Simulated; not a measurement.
# Al (Fm-3m): further runs

Runs on Al. Level: BLYP+D3(BJ). Tasks: single point, equation of state.

All numbers are computed with an electronic-structure code; they aren't measurements. Logs are shortened: lines on timing, memory, paths and dates and some standing lists are left out, and cuts for length are marked.

**1. Starting point**

Symmetry: Fm-3m, No. 225, cubic system. Conventional cell: a = 4.050 Å, b = 4.050 Å, c = 4.050 Å, α = 90.00°, β = 90.00°, γ = 90.00°. Al (site symmetry m-3m) is surrounded by 12 Al at 2.86 Å.

**2. Single point, BLYP+D3(BJ), 15.61 Å³/atom (volume scaled by 0.94)**

File input.yaml:

```yaml
crystal:
  lattice:
    - [0.0, 1.9834708509, 1.9834708509]
    - [1.9834708509, 0.0, 1.9834708509]
    - [1.9834708509, 1.9834708509, 0.0]
  atoms:
    - { symbol: Al, position: [0.0, 0.0, 0.0] }
hamiltonian:
  xc: blyp
  pseudopotentials: { kind: paw }
  dispersion: d3bj
kpoints:
  mp_grid: { grid: [11, 11, 11] }
scf:
  occupations: { method: fermi_dirac, width: 0.05 }
output:
  forces: true
  stress: true
  eigenvalues: true
```

Potentials or basis: built-in PAW.

Command:

```
dft run input.yaml --threads 2 --pin off --max-ram 5120MiB --backend cpu --events-out ev --progress --plain --runs-dir out
```

What it wrote:

```text
Warning: RAYON_NUM_THREADS=2 ignored (pool sized by the plan → 2); use --threads N
Engine: dft, aarch64-unknown-linux-gnu
Pseudopotentials: kind: paw
Pseudopotential: Al, paw, valence charge 3, recommended cutoff 420 eV (normal), Al.paw
Functional definition: BLYP
  parameter beta = 0.0042
  parameter a = 0.04918
  parameter b = 0.132
  parameter c = 0.2533
  parameter d = 0.349
  exchange = b88_x(beta = beta)
  correlation = lyp_c(a = a, b = b, c = c, d = d)
Crystal: 1 atoms, lattice volume = 15.607 Å³
Basis set: ecut = 420 eV, 307 PW (Γ), exchange–correlation on 40×40×40 points (8 copies of the dense FFT grid, shifted against one another)
Bands: 6, of which v1, the nominal top of the filled ones, is band 2 counted from 1 (1 counted from 0)
Symmetry: 48 space group operations
Space group: Fm-3m (ITA 225), of the structure as read, at distance tolerance 2.5e-5 Å
k-points: 56 of 1331
Non-local potential: Al, projectors of the file, l = 0: 2, l = 1: 2, l = 2: 1
PAW form: soft (Blöchl's): semilocal exchange-correlation on the pseudo side does not see the compensation charge
PAW frozen core: Al, regenerated for the run's functional, and the local potential with it (the file was generated under x = pbe(κ = 0.804, μ = 0.2195149727645171), c = pbe(β = 0.06672455060314922))
PAW one-centre angular grid: Al, 110 points (default); XC on 64 Gauss nodes
Initial density: superposition of atomic densities (neutral atoms: chi_scale 0, normalization atom), corrected by the library's trained network
Initial wavefunctions: pseudopotential atomic-orbital guess
Functional: x = b88, c = lyp
SCF iter   1: F=—  HF=-541.292764 eV  |F-HF|=—  |Δ(HF+E_count)|=         —  Δρ=4.64e-3  dr2=3.73e-3  ethr=1.77e-3  ⟨swp⟩=4.9  Hψ=2997  notcnv=0
preconditioner: auto → none  [insulator: Δε(μ)=0.191 eV  Ē_g=13.645 eV  σ=0.050 eV  W_gap=0.52  n_scr=0 (ndim 8)  ℏωp=16.3 eV  f_vac=0.000  D(μ)=0.56/eV (n_scr^D=0)  ε∞_Penn≈2.4]
SCF iter   2: F=—  HF=-541.292172 eV  |F-HF|=—  |Δ(HF+E_count)|=   5.92e-4  Δρ=2.24e-3  dr2=8.66e-4  ethr=1.24e-4  ⟨swp⟩=1.6  Hψ=822  notcnv=0  defer=15
SCF iter   3: F=—  HF=-541.292047 eV  |F-HF|=—  |Δ(HF+E_count)|=   1.25e-4  Δρ=6.71e-5  dr2=6.58e-7  ethr=2.89e-5  ⟨swp⟩=1.1  Hψ=318  notcnv=0  defer=16
SCF iter   4: F=—  HF=-541.292045 eV  |F-HF|=—  |Δ(HF+E_count)|=   2.47e-6  Δρ=6.22e-6  dr2=4.63e-9  ethr=2.19e-8  ⟨swp⟩=2.0  Hψ=395  notcnv=0  defer=16
iter 5 did not close the SCF: its close was put off for the readings that it lacked (scf_convergence_deferred on its scf_iter line)
SCF iter   5: F=-541.292045 eV  HF=-541.292045 eV  |F-HF|=3.71e-11  |Δ(HF+E_count)|=   5.88e-9  Δρ=3.90e-7  dr2=1.56e-11  ethr=1.54e-10  ⟨swp⟩=2.1  Hψ=395  notcnv=0  defer=16
SCF iter   6: F=-541.292045 eV  HF=-541.292045 eV  |F-HF|=1.14e-13  |Δ(HF+E_count)|=  4.95e-11  Δρ=2.69e-8  dr2=5.55e-14  ethr=1.00e-12  ⟨swp⟩=2.5  Hψ=1236  notcnv=0
SCF 1 converged in 6 iterations: F = -541.292045 eV  dr2 = 5.55e-14
SCF converged after 6 iterations
Free energy (F): -541.292045 eV
Harris-Foulkes:  -541.292045 eV  (|F-HF|=1.14e-13)
Internal energy: -541.287953 eV  (E = F + TS)
E sigma→0 (E₀):  -541.289999 eV
Entropy (-TS):   -0.004091 eV (-4.091 meV/atom)
Fermi energy:    9.018206 eV
--- Per-component energies (eV) ---
  E_band       = 13.309392
  E_kinetic    = 23.643838
  E_local      = 10.233303  (includes V_loc(G=0)·N_el)
  E_nonlocal   = 11.150468
  E_hartree    = 0.117725
  E_xc         = -38.763341
  E_vxc        = -27.837308  (∫ρ·V_xc dr)
  E_paw        = -471.968612  (= ΣΔE_a)
  E_vpaw       = -4.116356  (= ΣTr[D̂ρ^β])
  E_aug_tail   = -0.000003  (compensation charges beyond the density's cutoff)
  E_ewald      = -74.891887
  E_disp       = -0.821512  (pairwise vdW)
  E_core_change = 0.012067  (= ΣΔE_core)
  E_smearing   = -0.004091  (= −TS)
  E_closure    = 0.000000  (closes the sum)
  Σ components = -541.292045   (vs F -541.292045, Δ=0.00e0)
--- Forces (eV/Å), atoms counted from 1 ---
  atom   1  Al    -0.00000000    -0.00000000     0.00000000
  max |Σ_I F_I| component: 1.64e-32 eV/Å
--- Stress (GPa, compression-positive) ---
       -0.529834      -0.000000      -0.000000
       -0.000000      -0.529834      -0.000000
        0.000000       0.000000      -0.529834
  P = ⅓ Tr σ = -0.5298 GPa (-5.298 kbar)
--- Band table (eV; the first three rows and the last of 56) ---
  k-point 0: bands = ["-2.4906", "21.7474", "21.7474", "21.7474", "23.6798", "23.6798"]
  k-point 1: bands = ["-2.2580", "18.9086", "21.2033", "21.2033", "24.2825", "24.5658"]
  k-point 2: bands = ["-1.5626", "15.1924", "20.5133", "20.5133", "24.0485", "25.2740"]
  k-point 55: bands = ["7.5532", "7.7838", "9.3515", "11.2976", "23.2917", "26.3032"]
```

Run time: 0.58 s. Hardware: 2 threads of Arm Neoverse N1, shared host; peak memory 0.24 GiB.

Results:

| Item | Value |
| --- | --- |
| Free energy | -541.2920 eV |
| Pressure | -0.5 GPa |
| Band gap on the k mesh | none (metal or under the smearing width) |

Caveat: pairwise dispersion overbinds metals, which lowers pressure and volume; the PAW data sets come from PBE, with cores solved anew for the run's functional, which leaves a small shift of forces and pressure.

**3. Single point, BLYP+D3(BJ), 15.94 Å³/atom (volume scaled by 0.96)**

input.yaml, as its differences from that of step 2:

```diff
@@ -2,5 +2,5 @@
   lattice:
-    - [0.0, 1.9834708509, 1.9834708509]
-    - [1.9834708509, 0.0, 1.9834708509]
-    - [1.9834708509, 1.9834708509, 0.0]
+    - [0.0, 1.9974394157, 1.9974394157]
+    - [1.9974394157, 0.0, 1.9974394157]
+    - [1.9974394157, 1.9974394157, 0.0]
   atoms:
```

Potentials or basis: built-in PAW.

Command:

```
dft run input.yaml --threads 2 --pin off --max-ram 5120MiB --backend cpu --events-out ev --progress --plain --runs-dir out
```

Run time: 0.57 s. Hardware: 2 threads of Arm Neoverse N1, shared host; peak memory 0.24 GiB.

Results (log left out):

- Free energy: -541.2893 eV
- Pressure: -2.1 GPa
- Band gap on the k mesh: none (metal or under the smearing width)

Caveat: pairwise dispersion overbinds metals, which lowers pressure and volume; the PAW data sets come from PBE, with cores solved anew for the run's functional, which leaves a small shift of forces and pressure.

**4. Single point, BLYP+D3(BJ), 16.27 Å³/atom (volume scaled by 0.98)**

input.yaml, as its differences from that of step 3:

```diff
@@ -2,5 +2,5 @@
   lattice:
-    - [0.0, 1.9974394157, 1.9974394157]
-    - [1.9974394157, 0.0, 1.9974394157]
-    - [1.9974394157, 1.9974394157, 0.0]
+    - [0.0, 2.0112152952, 2.0112152952]
+    - [2.0112152952, 0.0, 2.0112152952]
+    - [2.0112152952, 2.0112152952, 0.0]
   atoms:
```

Command:

```
dft run input.yaml --threads 2 --pin off --max-ram 5120MiB --backend cpu --events-out ev --progress --plain --runs-dir out
```

Wall time 0.57 s (2 threads of Arm Neoverse N1, shared host); peak memory 0.24 GiB.

Results (log left out):

- Free energy: -541.2835 eV
- Pressure: -3.5 GPa
- Band gap on the k mesh: none (metal or under the smearing width)

Caveat: pairwise dispersion overbinds metals, which lowers pressure and volume; the PAW data sets come from PBE, with cores solved anew for the run's functional, which leaves a small shift of forces and pressure.

**5. Single point, BLYP+D3(BJ), 16.60 Å³/atom**

input.yaml, as its differences from that of step 4:

```diff
@@ -2,5 +2,5 @@
   lattice:
-    - [0.0, 2.0112152952, 2.0112152952]
-    - [2.0112152952, 0.0, 2.0112152952]
-    - [2.0112152952, 2.0112152952, 0.0]
+    - [0.0, 2.024805, 2.024805]
+    - [2.024805, 0.0, 2.024805]
+    - [2.024805, 2.024805, 0.0]
   atoms:
```

Command:

```
dft run input.yaml --threads 2 --pin off --max-ram 5120MiB --backend cpu --events-out ev --progress --plain --runs-dir out
```

It took 0.58 s on 2 threads of Arm Neoverse N1, shared host; peak memory 0.24 GiB.

Results (log left out):

- Free energy: -541.2750 eV
- Pressure: -4.7 GPa
- Band gap on the k mesh: none (metal or under the smearing width)

Caveat: pairwise dispersion overbinds metals, which lowers pressure and volume; the PAW data sets come from PBE, with cores solved anew for the run's functional, which leaves a small shift of forces and pressure.

**6. Single point, BLYP+D3(BJ), 16.93 Å³/atom (volume scaled by 1.02)**

input.yaml, as its differences from that of step 5:

```diff
@@ -2,5 +2,5 @@
   lattice:
-    - [0.0, 2.024805, 2.024805]
-    - [2.024805, 0.0, 2.024805]
-    - [2.024805, 2.024805, 0.0]
+    - [0.0, 2.0382146954, 2.0382146954]
+    - [2.0382146954, 0.0, 2.0382146954]
+    - [2.0382146954, 2.0382146954, 0.0]
   atoms:
```

Potentials or basis: built-in PAW.

Command:

```
dft run input.yaml --threads 2 --pin off --max-ram 5120MiB --backend cpu --events-out ev --progress --plain --runs-dir out
```

It took 0.59 s on 2 threads of Arm Neoverse N1, shared host; peak memory 0.24 GiB.

It converged, with:

```
Free energy            : -541.2641 eV
Pressure               : -5.8 GPa
Band gap on the k mesh : none (metal or under the smearing width)
```

Caveat: pairwise dispersion overbinds metals, which lowers pressure and volume; the PAW data sets come from PBE, with cores solved anew for the run's functional, which leaves a small shift of forces and pressure.

**7. Single point, BLYP+D3(BJ), 17.27 Å³/atom (volume scaled by 1.04)**

input.yaml, as its differences from that of step 6:

```diff
@@ -2,5 +2,5 @@
   lattice:
-    - [0.0, 2.0382146954, 2.0382146954]
-    - [2.0382146954, 0.0, 2.0382146954]
-    - [2.0382146954, 2.0382146954, 0.0]
+    - [0.0, 2.0514502267, 2.0514502267]
+    - [2.0514502267, 0.0, 2.0514502267]
+    - [2.0514502267, 2.0514502267, 0.0]
   atoms:
```

Command:

```
dft run input.yaml --threads 2 --pin off --max-ram 5120MiB --backend cpu --events-out ev --progress --plain --runs-dir out
```

Run time: 0.57 s. Hardware: 2 threads of Arm Neoverse N1, shared host; peak memory 0.24 GiB.

It converged, with:

| Property | Result |
| --- | --- |
| Free energy | -541.2511 eV |
| Pressure | -6.7 GPa |
| Band gap on the k mesh | none (metal or under the smearing width) |

Caveat: pairwise dispersion overbinds metals, which lowers pressure and volume; the PAW data sets come from PBE, with cores solved anew for the run's functional, which leaves a small shift of forces and pressure.

**8. Single point, BLYP+D3(BJ), 17.60 Å³/atom (volume scaled by 1.06)**

input.yaml, as its differences from that of step 7:

```diff
@@ -2,5 +2,5 @@
   lattice:
-    - [0.0, 2.0514502267, 2.0514502267]
-    - [2.0514502267, 0.0, 2.0514502267]
-    - [2.0514502267, 2.0514502267, 0.0]
+    - [0.0, 2.0645171409, 2.0645171409]
+    - [2.0645171409, 0.0, 2.0645171409]
+    - [2.0645171409, 2.0645171409, 0.0]
   atoms:
```

Command:

```
dft run input.yaml --threads 2 --pin off --max-ram 5120MiB --backend cpu --events-out ev --progress --plain --runs-dir out
```

Wall time 0.56 s (2 threads of Arm Neoverse N1, shared host); peak memory 0.24 GiB.

Results (log left out):

```
Free energy            : -541.2364 eV
Pressure               : -7.5 GPa
Band gap on the k mesh : none (metal or under the smearing width)
```

Caveat: pairwise dispersion overbinds metals, which lowers pressure and volume; the PAW data sets come from PBE, with cores solved anew for the run's functional, which leaves a small shift of forces and pressure.

**9. Equation of state, BLYP+D3(BJ)**

Potentials or basis: built-in PAW.

This step only gathers the single runs of the series.

Results:

```yaml
Equilibrium_volume: "15.51 Å³/atom (rough: see the caveat)"
Bulk_modulus: 82 GPa (rough)
```

Energy against volume, from the lowest point:
| volume (Å³/atom) | energy (meV/atom) |
| --- | --- |
| 15.607 | 0.00 |
| 15.939 | 2.76 |
| 16.271 | 8.56 |
| 16.603 | 17.07 |
| 16.935 | 27.96 |
| 17.267 | 40.91 |
| 17.599 | 55.65 |

Caveat: the potentials were made for another functional, which shifts forces and pressure; the minimum lies near or beyond the end of the volumes run.
